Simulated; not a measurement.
**A run on ScAl2 that went wrong**

The input below was meant for crystalline ScAl2, with PBEsol, plane waves and PAW.

```yaml
crystal:
  lattice:
    - [0.0, 3.7776526849, 3.7776526849]
    - [3.7776526849, 0.0, 3.7776526849]
    - [3.7776526849, 3.7776526849, 0.0]
  atoms:
    - { symbol: Sc, position: [0.5344968044, 0.4729434045, 0.4856764082] }
    - { symbol: Sc, position: [0.7748283946, 0.763475739, 0.7095597109] }
    - { symbol: Al, position: [0.1383327023, 0.1022473474, 0.1258479647] }
    - { symbol: Al, position: [0.6525124074, 0.1251003603, 0.1712215993] }
    - { symbol: Al, position: [0.1782310033, 0.6301630641, 0.1232250499] }
    - { symbol: Al, position: [0.1165045951, 0.1687079172, 0.5914234357] }
basis:
  ecutwfc: 420
kpoints:
  mp_grid: { grid: [6, 6, 6] }
hamiltonian:
  xc: pbesol
scf:
  occupations: { method: gaussian, width: 0.1 }
output:
  forces: true
  stress: true
  eigenvalues: true
relax:
  adjacent_minimum: "off"
  f_tol: 0.005
  max_steps: 3
  cell: { stress_tol: 0.05 }
```

Command:

```bash
dft run input.yaml --threads 1 --pin off --max-ram 2560MiB --backend cpu --events-out ev --progress --plain --runs-dir out
```

The program printed (HF is the Harris–Foulkes energy, dr2 the density residual in eV):

```text
PAW frozen core: Sc, regenerated for the run's functional, and the local potential with it (the file was generated under x = pbe(κ = 0.804, μ = 0.2195), c = pbe(β = 0.0667))
PAW frozen core: Al, regenerated for the run's functional, and the local potential with it (the file was generated under x = pbe(κ = 0.804, μ = 0.2195), c = pbe(β = 0.0667))
Initial density: superposition of atomic densities, corrected by the library's trained network
SCF iter   1: HF=-6322.961405 eV  Δρ=3.23e-3  dr2=1.11e-2
SCF iter   2: HF=-6322.959018 eV  Δρ=1.51e-3  dr2=2.44e-3
SCF iter   3: HF=-6322.958469 eV  Δρ=3.73e-4  dr2=2.34e-4
SCF iter   4: HF=-6322.958431 eV  Δρ=5.82e-5  dr2=3.69e-6
   ...
SCF 1 converged in 6 iterations: F = -6322.958445 eV  dr2 = 9.20e-9
relax step   1: F+E_penalty+E_count = -6322.95844498 eV  Δ(F+E_penalty+E_count) = +0.000e0 eV  max|allowed force component| = 2.254e0 eV/Å  Δτ_max = 0.0000 Å  P = +2.709 GPa  Ω = 107.819 Å³  (6 SCF iters, dr2 threshold 1.00e-7 eV, accepted)
Crystal: 6 atoms, lattice volume = 102.901 Å³
Basis set: ecut = 420 eV, 2025 PW (Γ), exchange–correlation on 72×72×72 points (8 copies of the dense FFT grid, shifted against one another)
Initial density: handed on by an earlier stage of this run
SCF 2 converged in 6 iterations: F = -6323.776854 eV  dr2 = 1.03e-7
relax step   2: F+E_penalty+E_count = -6323.77685393 eV  Δ(F+E_penalty+E_count) = -8.184e-1 eV  max|allowed force component| = 5.755e-1 eV/Å  Δτ_max = 0.1973 Å  P = +3.790 GPa  Ω = 102.901 Å³  energy of the carried Pulay correction = +1.248e-3 eV  (6 SCF iters, dr2 threshold 6.00e-7 eV, accepted)
Crystal: 6 atoms, lattice volume = 107.051 Å³
SCF iter   6: HF=-6323.899714 eV  Δρ=2.39e-6  dr2=6.56e-9
SCF iter   7: HF=-6323.899714 eV  Δρ=4.58e-7  dr2=2.46e-10
SCF iter   8: F=-6323.899714 eV  HF=-6323.899714 eV  Δρ=1.28e-7  dr2=1.97e-11
SCF 3 converged in 8 iterations: F = -6323.899714 eV  dr2 = 1.97e-11
relax step   3: F+E_penalty+E_count = -6323.89971352 eV  Δ(F+E_penalty+E_count) = -1.229e-1 eV  max|allowed force component| = 8.946e-3 eV/Å  Δτ_max = 0.1015 Å  P = -0.382 GPa  Ω = 107.051 Å³  energy of the carried Pulay correction = +1.912e-4 eV  (8 SCF iters, accepted)
Step failed. What follows is not a result of the run: it is the report of the last solve that finished, which converged after 8 SCF iterations.
Free energy (F): -6323.899714 eV
E sigma→0 (E₀):  -6323.891546 eV
Entropy (-TS):   -0.016335 eV (-2.723 meV/atom)
Fermi energy:    9.002320 eV
--- Forces (eV/Å), atoms counted from 1 ---
  atom   1  Sc    -0.00125517     0.00522998    -0.00338698
  atom   2  Sc     0.00060214    -0.00377914     0.00117744
  atom   3  Al     0.00497957     0.00161219     0.00511667
  atom   4  Al    -0.00444983    -0.00894609     0.00021022
  atom   5  Al     0.00261006    -0.00180811    -0.00534054
  atom   6  Al    -0.00248690     0.00769103     0.00222318
--- Stress (GPa, compression-positive) ---
       -0.188619       0.077422      -0.050604
        0.077422      -0.323484      -0.007648
       -0.050604      -0.007648      -0.754244
  P = ⅓ Tr σ = -0.4221 GPa (-4.221 kbar)
```

**Question.** Name the fault and the cure.

**Answer.** The fault is a relaxation cut at too few steps. Forces or stress still stood over their tolerances at the last step allowed. The cure is more steps.

Mended input, as a difference:

```diff
 relax:
-  max_steps: 3
+  max_steps: 100
```

With the mended input the run converges and gives a pressure of -0.01 GPa, no gap.

The mended run took 2.9 min on 1 thread of Intel(R) Xeon(R) Platinum 8259CL CPU @ 2.50GHz (Skylake/Cascade Lake), on a shared host, peak memory 0.58 GiB.